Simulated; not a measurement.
**NaGdSe2 under changes of volume**

One of the cells (26.032 Å³/atom); the others are scaled copies at fixed shape and fractional positions:

```
Gd Se Na
1.0
     2.08535    1.20398    6.91235
    -2.08535    1.20398    6.91235
     0.00000   -2.40796    6.91235
Gd Se Na
1 2 1
Direct
  0.00000 0.00000 0.00000
  0.25547 0.25547 0.25547
  0.74453 0.74453 0.74453
  0.50000 0.50000 0.50000
```

The cell comes from a database or a generator and needn't be the stable form of this composition.

- Program: an electronic-structure code
- Functional: LDA
- Potentials or basis: built-in PAW
- Cutoff: 420 eV (not typed: the program's choice for these potentials)
- k mesh: 8 × 8 × 8
- Occupations: fermi-dirac, width 0.05 eV
- Spin: collinear spin, ferromagnetic start
- Starting moments: [7.0, 0.0, 0.0, 0.0] μB

```tsv
volume (Å³/atom)	energy over the lowest point (meV/atom)	pressure (GPa)	gap on the mesh (eV)	largest force (eV/Å)
24.471	0.00	-0.1	1.22	0.037
24.991	2.37	-1.3	1.19	0.081
25.512	8.34	-2.4	1.16	0.191
26.032	17.55	-3.3	1.13	0.292
26.553	?	?	?	?
27.074	44.35	-4.9	1.06	0.474
27.594	61.35	-5.6	1.02	0.555
```

Task: What does the run at 26.553 Å³/atom give?

Result: Energy over the lowest point 29.66 meV/atom; pressure -4.1 GPa; gap on the mesh 1.09 eV; largest force 0.386 eV/Å.

Worked out: A Birch-Murnaghan fit of order 3 (a polynomial in V^(-2/3)) to the other rows has its minimum at 24.42 Å³/atom, just outside them, with B0 = V·E''(V) = 59 GPa and B' = 4.2 at fixed shape and positions, which overstates the stiffness. It gives 29.65 meV/atom at 26.553 Å³/atom, against the run's 29.66, and -dE/dV = -4.1 GPa, against -4.1. A straight line through the other rows of the gap, of slope -1.66 eV per unit of ln V, gives 1.09 eV, against the run's 1.09.

Energies are extrapolated to zero smearing.

Caveats: spin-orbit coupling is left out, which moves the levels of the heavy elements; a cell with one magnetic atom can't hold antiferromagnetic order, which such compounds often take; without U or exact exchange the f levels are misplaced, which can shift volumes; the PAW data sets come from PBE, with cores solved anew for the run's functional, which leaves a small shift of forces and pressure.

A mesh can miss the band edges.

Timing: 7 timed runs behind this (LDA single point; inputs of 4 atoms) took 42 to 55 s of wall time each (median 46 s), on 2 threads of Intel Xeon at 2.5 GHz (Skylake/Cascade Lake). Launch command: `dft run input.yaml --threads 2 --pin off --max-ram 5632MiB --backend cpu --events-out ev --progress --plain --runs-dir out`. The hosts were shared with other jobs. The program was a development build.
